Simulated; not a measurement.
## NiO2 (R-3m) at 3 levels of theory

One geometry, relaxed with PBE; plane waves with PAW potentials, scalar-relativistic. No spin polarisation. +U rows take U_eff Ni 6.20 eV on the d shells. Gaps are the least over mesh and band path; pressure is positive in compression.

```
CELL_PARAMETERS angstrom
1.41067 0.81445 5.31985
-1.41067 0.81445 5.31985
0.00000 -1.62890 5.31985
ATOMIC_POSITIONS crystal
Ni 0.00000 0.00000 0.00000
O 0.72568 0.72568 0.72568
O 0.27432 0.27432 0.27432
```

```json
{"level": "PBE", "cutoff (eV)": "420", "k mesh": "12×12×12", "gap (eV)": "1.15", "pressure (GPa)": "0.0"}
```

Problem. What comes out on the same cell with r2SCAN, PBE+U?

Solution.
| level | cutoff (eV) | k mesh | gap (eV) | pressure (GPa) |
| --- | --- | --- | --- | --- |
| r2SCAN | 500 | 12×12×12 | 1.60 | -6.8 |
| PBE+U | 420 | 12×12×12 | 1.63 | 0.8 |

The cell holds layers, chains or molecules and no dispersion correction was added, so their binding is poorly described.

It was relaxed from a cell as deposited in COD.

Wall times with 3 atoms in the input, where recorded: PBE single point, 45 s; PBE+U single point, 57 s; r2SCAN single point, 67 s; PBE cell relaxation, 2 min. They ran on one thread of Arm Neoverse V2. The times give a sense of scale, and aren't a controlled comparison. The hosts were shared with other jobs. The program was a development build.
